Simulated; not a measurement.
A (001) slab of Ca2Sb (I4mm (No. 107)), 10 planes, outer planes Ca (top) and Ca (bottom), with 12 atoms (Ca8Sb4) in a surface cell of A = 22.823 Å², as cut from the bulk:

```yaml
crystal:
  lattice:
    - [4.77732, 0.00000, 0.00000]
    - [0.00000, 4.77732, 0.00000]
    - [0.00000, 0.00000, 29.23741]
  atoms:
    - { symbol: Ca, position: [0.00000, 0.00000, 0.25652] }
    - { symbol: Sb, position: [0.50000, 0.50000, 0.27920] }
    - { symbol: Ca, position: [0.00000, 0.50000, 0.35687] }
    - { symbol: Ca, position: [0.50000, 0.00000, 0.35687] }
    - { symbol: Sb, position: [0.50000, 0.50000, 0.43450] }
    - { symbol: Ca, position: [0.00000, 0.00000, 0.45715] }
    - { symbol: Ca, position: [0.50000, 0.50000, 0.54285] }
    - { symbol: Sb, position: [0.00000, 0.00000, 0.56553] }
    - { symbol: Ca, position: [0.50000, 0.00000, 0.64320] }
    - { symbol: Ca, position: [0.00000, 0.50000, 0.64320] }
    - { symbol: Sb, position: [0.00000, 0.00000, 0.72083] }
    - { symbol: Ca, position: [0.50000, 0.50000, 0.74348] }
```

Computed with DFT PBE, scalar-relativistic, plane waves, PAW. Plane waves to 420 eV, a k mesh through Γ of 7×7×1 on the computed 12-atom cell and Gaussian smearing (0.10 eV); no spin polarisation. The cell repeats along c with a dipole correction in the vacuum.

Against the same 12 atoms in the bulk, the slab as cut lies 1.404 eV higher and the relaxed slab 1.325 eV higher.

(1) Work out the surface energy before and after relaxation.

(2) What is the ideal work of this cut, per area?

Results:

(1) The slab has two faces, so γ = (E_slab − N·E_bulk)/(2A), the mean of both. As cut: 1.404/(2 × 22.823) = 0.0308 eV/Å², and 1 eV/Å² = 16.02 J/m², so γ = 0.49 J/m². Relaxed: 1.325/(2 × 22.823) = 0.0290 eV/Å² = 0.47 J/m². Relaxation recovers 6 % of the cost of cutting.

(2) Griffith's ideal work is 2γ: 0.99 J/m² if the new faces stay rigid, 0.93 J/m² if they relax. Other cuts parallel to this plane can cost less. One thickness was run, 10 planes, so γ can still shift with it.

Wall times, where recorded: PBE single point (2 runs, 6 to 12 atoms), 36 to 62 s each on one thread (processor not recorded); PBE cell relaxation (6 atoms), 2 min on one thread of Intel Xeon 6975P-C (Granite Rapids); PBE relaxation (12 atoms), 4.8 min on one thread (processor not recorded). The times give a sense of scale, and aren't a controlled comparison. Some hosts were shared, so the times are rough. The program was a development build.
